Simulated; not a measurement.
# Zr2Cu: strain energy, fitted

Zr2Cu, I4/mmm, a = 3.231 Å, c = 11.203 Å. The structure is a COD entry; whether it is the stable form wasn't checked. The program: PBE, PAW, 420 eV, Γ-centred 12×12×4 mesh on 6 atoms, Gaussian smearing 0.10 eV; no spin polarisation. Series: biaxial strain in the a-b plane, c and atoms relaxed; x is the strain in per cent. y is the free energy over the unstrained cell, V0 = 19.491 Å³/atom.

| x (%) | y (meV/atom) |
| --- | --- |
| -6.0 | ? |
| -4.0 | 22.57 |
| -2.0 | 5.93 |
| 0.0 | 0.00 |
| 2.0 | 6.23 |
| 4.0 | 24.02 |
| 6.0 | 52.08 |

Q: Fit y = c2 x² + c3 x³ to the other rows, turn c2 into a modulus, and predict the missing energy.

A: Least squares on the rows shown. y = 1.4381 x² + 0.0029494 x³. In eV per unit strain² c2 is 14.38; M is the biaxial modulus (E = M V0 ε²): 14.38 × 160.2 / (19.491) = 118 GPa. With a term in x⁴ added, the coefficient of x² becomes 1.522, 6 % more, which shows how far this figure hangs on the form. At x = -6.0 the fit asked for gives 51.13 meV/atom. The run gave 45.84 meV/atom, so the fit is 5.29 meV/atom too high, 10 % of the span of the series, against an rms of 0.47 meV/atom on the fitted rows. The row lies outside the fitted range. With a term in x⁴ added, a fit to the same known rows predicts 47.04 meV/atom, so most of the miss is curvature that the known rows already hold.

Wall time of the runs with 6 atoms in the input, where recorded: PBE single point, 7.6 s; PBE cell relaxation (6 runs), 46 to 71 s each. They ran on one thread (processor not recorded). Launch command: `dft run input.yaml --threads 1 --pin off --max-ram 1331MiB --backend cpu --events-out ev --progress --plain --runs-dir out`. The times give a sense of scale, and aren't a controlled comparison. The program was a development build.
